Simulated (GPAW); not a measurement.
# MgZnO2 (P3m1) in GPAW: phonons with PBE

Aim: the phonons of MgZnO2 with PBE.

Everything below comes from runs of GPAW 26.7.0. Logs are shortened: lines on timing, memory, paths and dates and some standing lists are left out, and cuts for length are marked. The log counts tension as positive stress, the text compression.

## (1) The structure

Symmetry: P3m1, No. 156, trigonal system. Conventional cell: a = 3.306 Å, b = 3.306 Å, c = 5.209 Å, α = 90.00°, β = 90.00°, γ = 120.00°. Around Zn (site symmetry 3m) lie 4 O at 2.01 Å. Around Mg (site symmetry 3m) lie 4 O at 1.99 to 2.01 Å. Around O (site symmetry 3m) lie 3 Mg at 1.99 Å and 1 Zn at 2.01 Å. O (site symmetry 3m) is surrounded by 3 Zn at 2.01 Å and 1 Mg at 2.01 Å.

The cell comes from a database or a generator and needn't be the stable form of this composition.

## (2) Phonons, PBE

Contents of run.py:

```python
import json
import numpy as np
from ase import Atoms
from ase.constraints import FixSymmetry
from ase.filters import FrechetCellFilter
from ase.io import read, write
from ase.optimize import BFGS
from phonopy import Phonopy
from phonopy.structure.atoms import PhonopyAtoms
from gpaw import GPAW, PW

atoms = read('POSCAR')

calc = GPAW(mode=PW(800),
            xc='PBE',
            kpts={'size': (7, 7, 4), 'gamma': True},
            occupations={'name': 'fermi-dirac', 'width': 0.05},
            nbands=30,
            convergence={'density': 1e-06, 'eigenstates': 1e-09},
            maxiter=150,
            txt='gpaw.txt')
atoms.calc = calc
atoms.set_constraint(FixSymmetry(atoms))
BFGS(FrechetCellFilter(atoms), trajectory='relax.traj', logfile='-').run(fmax=0.005, steps=40)
atoms.set_constraint()
energy = atoms.get_potential_energy()
forces = atoms.get_forces()
stress = atoms.get_stress()
calc.write('gs.gpw')
write('result.traj', atoms)
print('Cell:', atoms.cell.cellpar().round(4))
print(atoms.get_scaled_positions().round(5))

def force_constants(scale):
    unit = PhonopyAtoms(symbols=atoms.get_chemical_symbols(), cell=atoms.cell[:] * scale**(1 / 3),
                        scaled_positions=atoms.get_scaled_positions())
    ph = Phonopy(unit, supercell_matrix=np.diag([1, 1, 1]), primitive_matrix=np.eye(3), symprec=1e-4)
    ph.generate_displacements(distance=0.01)
    forces = []
    for i, sc in enumerate(ph.supercells_with_displacements):
        a = Atoms(sc.symbols, cell=sc.cell, scaled_positions=sc.scaled_positions, pbc=True)
        c = GPAW(mode=PW(680),
                 xc='PBE',
                 kpts={'size': (7, 7, 4), 'gamma': True},
                 occupations={'name': 'fermi-dirac', 'width': 0.05},
                 nbands=30,
                 convergence={'density': 1e-06, 'eigenstates': 1e-09},
                 maxiter=150,
                 txt=f'disp-{scale:.3f}-{i:02d}.txt')
        a.calc = c
        f = a.get_forces()
        forces.append(f - f.mean(axis=0))
        print(f'displacement {i}: drift', f.mean(axis=0).round(5), flush=True)
    ph.forces = forces
    ph.produce_force_constants()
    ph.symmetrize_force_constants()
    return ph

qpoints = [[0.0, 0.0, 0.0]]
results = {}
for scale in [1.0]:
    ph = force_constants(scale)
    ph.run_qpoints(qpoints)
    nu = ph.qpoints.frequencies * 33.35641  # THz to cm^-1
    results[f'{scale:.3f}'] = nu.tolist()
    for qp, f in zip(qpoints, nu):
        print(scale, np.round(qp, 4), f.round(2))
json.dump(results, open('phonons.json', 'w'))
```

Contents of POSCAR:

```
MgZnO2
1.0
    3.3057012125      0.0000000000      0.0000000000
   -1.6528506062      2.8628212273      0.0000000000
    0.0000000000      0.0000000000      5.2091000000
Zn Mg O
1 1 2
Direct
    0.6666666667      0.3333333333      0.0031840000
    0.3333333333      0.6666666667      0.4967400000
    0.6666666667      0.3333333333      0.3893440000
    0.3333333333      0.6666666667      0.8827320000
```

Potentials or basis: GPAW PAW data sets (gpaw-data 1.2.1), pw.

Started as:

```
> OMP_NUM_THREADS=1 python run.py
```

gpaw.txt:

```text
__  _  _
 | _ |_)|_||  |
 |__||  | ||/\| - 26.7.0

Input parameters:
  mode=PW(ecut=800.0),
  convergence={'density': 1e-06, 'eigenstates': 1e-09},
  kpts=MonkhorstPack(size=(7, 7, 4), gamma=True),
  maxiter=150,
  nbands=30,
  occupations=Occupations(name='fermi-dirac', width=0.05),
  xc=XC(name='PBE')

Diagonalizing LCAO Hamiltonian
Converting LCAO to pw mode

        O

        Mg

           O

           Zn

Atoms  # Å, Bohr magnetons
|   | symbol |        x |        y |        z |    initial magnetic moments |
|---|--------|----------|----------|----------|-----------------------------|
| 0 |     Zn | 1.652851 | 0.954274 | 0.016586 | ( 0.0000,  0.0000,  0.0000) |
| 1 |     Mg | 0.000000 | 1.908547 | 2.587568 | ( 0.0000,  0.0000,  0.0000) |
| 2 |      O | 1.652851 | 0.954274 | 2.028132 | ( 0.0000,  0.0000,  0.0000) |
| 3 |      O | 0.000000 | 1.908547 | 4.598239 | ( 0.0000,  0.0000,  0.0000) |

Unit cell  # Å
| periodic |         x |        y |        z |  lengths |     angles |
|----------|-----------|----------|----------|----------|------------|
|      yes |  3.305701 | 0.000000 | 0.000000 | 3.305701 |  90.000000 |
|      yes | -1.652851 | 2.862821 | 0.000000 | 3.305701 |  90.000000 |
|      yes |  0.000000 | 0.000000 | 5.209100 | 5.209100 | 120.000000 |

Number of symmetries: 6
Symmetry operations  # r_c * U_cc + t_c -> r_c
|   | kind |            matrix            |
|---|------|------------------------------|
| 0 |  σ   |  1, 1, 0,  0,-1, 0,  0, 0, 1 |
| 1 |  E   |  1, 0, 0,  0, 1, 0,  0, 0, 1 |
| 2 |  C3  |  0, 1, 0, -1,-1, 0,  0, 0, 1 |
| 3 |  σ   |  0,-1, 0, -1, 0, 0,  0, 0, 1 |
| 4 |  σ   | -1, 0, 0,  1, 1, 0,  0, 0, 1 |
| 5 |  C3  | -1,-1, 0,  1, 0, 0,  0, 0, 1 |

BZ-sampling:
  Number of BZ points: 196
  Number of IBZ points: 28
[... 239 lines left out ...]
           Zn

Atoms  # Å, Bohr magnetons
|   | symbol |        x |        y |        z |    initial magnetic moments |
|---|--------|----------|----------|----------|-----------------------------|
| 0 |     Zn | 1.652594 | 0.954126 | 0.017060 | ( 0.0000,  0.0000,  0.0000) |
| 1 |     Mg | 0.000000 | 1.908251 | 2.587045 | ( 0.0000,  0.0000,  0.0000) |
| 2 |      O | 1.652594 | 0.954126 | 2.027521 | ( 0.0000,  0.0000,  0.0000) |
| 3 |      O | 0.000000 | 1.908251 | 4.597329 | ( 0.0000,  0.0000,  0.0000) |

Unit cell  # Å
| periodic |         x |         y |        z |  lengths |     angles |
|----------|-----------|-----------|----------|----------|------------|
|      yes |  3.305188 | -0.000000 | 0.000000 | 3.305188 |  90.000000 |
|      yes | -1.652594 |  2.862377 | 0.000000 | 3.305188 |  90.000000 |
|      yes |  0.000000 |  0.000000 | 5.208209 | 5.208209 | 120.000000 |

Number of symmetries: 6
Symmetry operations  # r_c * U_cc + t_c -> r_c
|   | kind |            matrix            |
|---|------|------------------------------|
| 0 |  σ   |  1, 1, 0,  0,-1, 0,  0, 0, 1 |
| 1 |  E   |  1, 0, 0,  0, 1, 0,  0, 0, 1 |
| 2 |  C3  |  0, 1, 0, -1,-1, 0,  0, 0, 1 |
| 3 |  σ   |  0,-1, 0, -1, 0, 0,  0, 0, 1 |
| 4 |  σ   | -1, 0, 0,  1, 1, 0,  0, 0, 1 |
| 5 |  C3  | -1,-1, 0,  1, 0, 0,  0, 0, 1 |

BZ-sampling:
  Number of BZ points: 196
  Number of IBZ points: 28
[... 146 lines left out ...]
convergence criteria:
- Maximum integral of absolute [dens]ity change: 1e-06 electrons / valence electron
- Maximum integral of absolute [eigenst]ate change: 1e-09 eV^2 / valence electron
- Maximum [total energy] change in last 3 cyles: 0.0005 eV / valence electron
maximum number of iterations: 150

SCF iterations
|iter     | |      energy | eigst |  dens |
|---------|-|-------------|-------|-------|
|iter:   1| |  -21.355849 | -3.53 |       |
|iter:   2| |  -21.355884 | -5.99 | -3.22 |
|iter:   3| |  -21.356216c| -5.22 | -3.26 |
|iter:   4| |  -21.356294c| -6.68 | -3.75 |
|iter:   5| |  -21.356305c| -7.02 | -4.15 |
|iter:   6| |  -21.356309c| -8.00 | -4.43 |
|iter:   7| |  -21.356310c| -8.84 | -4.85 |
|iter:   8| |  -21.356310c| -9.14c| -5.52 |
|iter:   9| |  -21.356310c| -9.38c| -6.18c|

Converged in 9 steps
Energy contributions relative to reference atoms: (reference = -58392.676144)

Energy contributions:
  Kinetic:          29.333185
  Coulomb:         -26.407844
  Zero:              0.402864
  External:          0.000000
  Xc:              -24.684514
  Entropy:          -0.000000
  Spinorbit:         0.000000
  ----------------------------
  Free energy:     -21.356310
  Extrapolated:    -21.356310

dipole moment: (0.026371, -0.015225, -7.927728)  # |e|*Ang

Fermi level: 3.921
Eigenvalues  # (at kpt = [0.000, 0.000, 0.000])
| band index |      eig [eV] | occ [0-2] |
|------------|---------------|-----------|
|          0 |       -69.720 |     2.000 |
|        ... |               |           |
|          9 |        -1.169 |     2.000 |
|         10 |        -1.080 |     2.000 |
|         11 |        -1.080 |     2.000 |
|         12 |         1.793 |     2.000 |
|         13 |         1.793 |     2.000 |
|         14 |         2.813 |     2.000 |
[... 224 lines left out ...]
SCF iterations
|iter     | |      energy | eigst |  dens |
|---------|-|-------------|-------|-------|
|iter:   1| |  -21.359667 | -1.93 |       |
|iter:   2| |  -21.358907 | -4.31 | -2.53 |
|iter:   3| |  -21.356516c| -3.69 | -2.58 |
|iter:   4| |  -21.356527c| -5.07 | -3.24 |
|iter:   5| |  -21.356541c| -5.97 | -3.68 |
|iter:   6| |  -21.356545c| -6.92 | -4.07 |
|iter:   7| |  -21.356546c| -7.28 | -4.39 |
|iter:   8| |  -21.356546c| -8.72 | -5.00 |
|iter:   9| |  -21.356546c| -9.61c| -5.56 |
|iter:  10| |  -21.356546c|-10.22c| -5.97 |
|iter:  11| |  -21.356546c|-11.07c| -6.75c|

Converged in 11 steps
Energy contributions relative to reference atoms: (reference = -58392.676144)

Energy contributions:
  Kinetic:          29.769289
  Coulomb:         -26.748077
  Zero:              0.402172
  External:          0.000000
  Xc:              -24.779930
  Entropy:          -0.000000
  Spinorbit:         0.000000
  ----------------------------
  Free energy:     -21.356546
  Extrapolated:    -21.356546

dipole moment: (0.028087, -0.016215, -7.892223)  # |e|*Ang
[... 9 lines left out ...]
|         11 |        -1.046 |     2.000 |
|         12 |         1.810 |     2.000 |
|         13 |         1.810 |     2.000 |
|         14 |         2.849 |     2.000 |
[... 8 lines left out ...]
|         23 |        17.972 |     0.000 |
|         24 |        18.410 |     0.000 |
|        ... |               |           |
|         29 |        22.109 |     0.000 |

Gap: 1.730 eV
Transition (v -> c):
  (s=0, k=0, n=16, [0.00, 0.00, 0.00]) -> (s=0, k=0, n=17, [0.00, 0.00, 0.00])
No difference between direct/indirect transitions

Stress tensor  # eV/Ang^3
|        x |         y |         z |
|----------|-----------|-----------|
| 0.000910 | -0.000000 |  0.000000 |
| 0.000000 |  0.000910 |  0.000000 |
| 0.000000 |  0.000000 | -0.000179 |

Forces  # eV/Ang
|        x |        y |        z |
|----------|----------|----------|
|  0.00000 | -0.00000 | -0.01923 |  # Zn   0
| -0.00000 |  0.00000 |  0.00579 |  # Mg   1
| -0.00000 |  0.00000 |  0.01584 |  # O    2
|  0.00000 |  0.00000 | -0.00181 |  # O    3

Interpolating wave functions to new cell

        O

        Mg

           O
[... 178 lines left out ...]
convergence criteria:
- Maximum integral of absolute [dens]ity change: 1e-06 electrons / valence electron
- Maximum integral of absolute [eigenst]ate change: 1e-09 eV^2 / valence electron
- Maximum [total energy] change in last 3 cyles: 0.0005 eV / valence electron
maximum number of iterations: 150

SCF iterations
|iter     | |      energy | eigst |  dens |
|---------|-|-------------|-------|-------|
|iter:   1| |  -21.356054 | -4.24 |       |
|iter:   2| |  -21.356097 | -6.39 | -3.35 |
|iter:   3| |  -21.356486c| -5.36 | -3.38 |
|iter:   4| |  -21.356529c| -6.84 | -3.91 |
|iter:   5| |  -21.356534c| -7.46 | -4.25 |
|iter:   6| |  -21.356539c| -8.21 | -4.42 |
|iter:   7| |  -21.356539c| -9.62c| -5.05 |
|iter:   8| |  -21.356539c|-10.27c| -5.58 |
|iter:   9| |  -21.356539c| -9.52c| -6.60c|

Converged in 9 steps
Energy contributions relative to reference atoms: (reference = -58392.676144)

Energy contributions:
  Kinetic:          29.789357
  Coulomb:         -26.763660
  Zero:              0.402138
  External:          0.000000
  Xc:              -24.784373
  Entropy:          -0.000000
  Spinorbit:         0.000000
  ----------------------------
  Free energy:     -21.356539
  Extrapolated:    -21.356539

dipole moment: (0.028192, -0.016276, -7.894173)  # |e|*Ang

Fermi level: 3.961
Eigenvalues  # (at kpt = [0.000, 0.000, 0.000])
| band index |      eig [eV] | occ [0-2] |
|------------|---------------|-----------|
|          0 |       -69.681 |     2.000 |
|        ... |               |           |
|          9 |        -1.158 |     2.000 |
|         10 |        -1.045 |     2.000 |
|         11 |        -1.045 |     2.000 |
|         12 |         1.812 |     2.000 |
|         13 |         1.812 |     2.000 |
|         14 |         2.850 |     2.000 |
[... 8 lines left out ...]
|         23 |        17.976 |     0.000 |
|         24 |        18.412 |     0.000 |
|        ... |               |           |
|         29 |        22.112 |     0.000 |

Gap: 1.730 eV
Transition (v -> c):
  (s=0, k=0, n=16, [0.00, 0.00, 0.00]) -> (s=0, k=0, n=17, [0.00, 0.00, 0.00])
No difference between direct/indirect transitions

Stress tensor  # eV/Ang^3
|        x |        y |         z |
|----------|----------|-----------|
| 0.000748 | 0.000000 |  0.000000 |
| 0.000000 | 0.000748 |  0.000000 |
| 0.000000 | 0.000000 | -0.000215 |

Forces  # eV/Ang
|        x |       y |        z |
|----------|---------|----------|
|  0.00000 | 0.00000 | -0.01600 |  # Zn   0
|  0.00000 | 0.00000 |  0.00482 |  # Mg   1
|  0.00000 | 0.00000 |  0.01283 |  # O    2
| -0.00000 | 0.00000 | -0.00108 |  # O    3

Interpolating wave functions to new cell

        O

        Mg

           O

           Zn

Atoms  # Å, Bohr magnetons
|   | symbol |        x |        y |        z |    initial magnetic moments |
|---|--------|----------|----------|----------|-----------------------------|
| 0 |     Zn | 1.650115 | 0.952694 | 0.018971 | ( 0.0000,  0.0000,  0.0000) |
| 1 |     Mg | 0.000000 | 1.905389 | 2.583620 | ( 0.0000,  0.0000,  0.0000) |
| 2 |      O | 1.650115 | 0.952694 | 2.024313 | ( 0.0000,  0.0000,  0.0000) |
| 3 |      O | 0.000000 | 1.905389 | 4.590255 | ( 0.0000,  0.0000,  0.0000) |
[... 212 lines left out ...]
|         11 |        -1.041 |     2.000 |
|         12 |         1.819 |     2.000 |
|         13 |         1.819 |     2.000 |
|         14 |         2.853 |     2.000 |
[... 8 lines left out ...]
|         23 |        17.990 |     0.000 |
|         24 |        18.420 |     0.000 |
|        ... |               |           |
|         29 |        22.125 |     0.000 |

Gap: 1.733 eV
Transition (v -> c):
  (s=0, k=0, n=16, [0.00, 0.00, 0.00]) -> (s=0, k=0, n=17, [0.00, 0.00, 0.00])
No difference between direct/indirect transitions

Stress tensor  # eV/Ang^3
|         x |         y |         z |
|-----------|-----------|-----------|
|  0.000083 | -0.000000 |  0.000000 |
| -0.000000 |  0.000083 | -0.000000 |
| -0.000000 | -0.000000 | -0.000236 |

Forces  # eV/Ang
|        x |       y |        z |
|----------|---------|----------|
|  0.00000 | 0.00000 |  0.00022 |  # Zn   0
| -0.00000 | 0.00000 |  0.00027 |  # Mg   1
|  0.00000 | 0.00000 | -0.00145 |  # O    2
|  0.00000 | 0.00000 |  0.00143 |  # O    3

# Writing to gs.gpw (mode='')
```

It took 12 min on 1 thread of AMD EPYC 7R13 (Zen 3), shared host; peak memory 0.74 GiB.

Results:

```yaml
Free_energy: -21.3565 eV
Relaxed_volume: 12.27 Å³/atom
Relaxed_cell: a = 3.300 Å, b = 3.300 Å, c = 5.201 Å, α = 90.00°, β = 90.00°, γ = 120.00°
Space_group_after_relaxing_to_0.05_Å: P3m1 (No. 156)
Pressure_after_relaxing: 0.0 GPa
Band_gap_on_the_k_mesh: 1.73 eV, direct
Highest_phonon_frequency_at_Γ_LO-TO_splitting_left_out: 515 cm⁻¹
```

Final structure:
```yaml
crystal:
  lattice:
    - [3.30023, 0.00000, 0.00000]
    - [-1.65012, 2.85808, 0.00000]
    - [0.00000, 0.00000, 5.20148]
  atoms:
    - { symbol: Zn, position: [0.66667, 0.33333, 0.00365] }
    - { symbol: Mg, position: [0.33333, 0.66667, 0.49671] }
    - { symbol: O, position: [0.66667, 0.33333, 0.38918] }
    - { symbol: O, position: [0.33333, 0.66667, 0.88249] }
```

Phonon frequencies in cm⁻¹ (negative: imaginary):
| q point | frequencies |
| --- | --- |
| (0.000, 0.000, 0.000) | 0 0 0 129 129 308 379 379 428 512 512 515 |

Caveat: the cutoff is short for stress and forces, so pressures can be off by a GPa or more; the LO-TO splitting is left out. As with any semilocal functional, this PBE gap is likely too small.
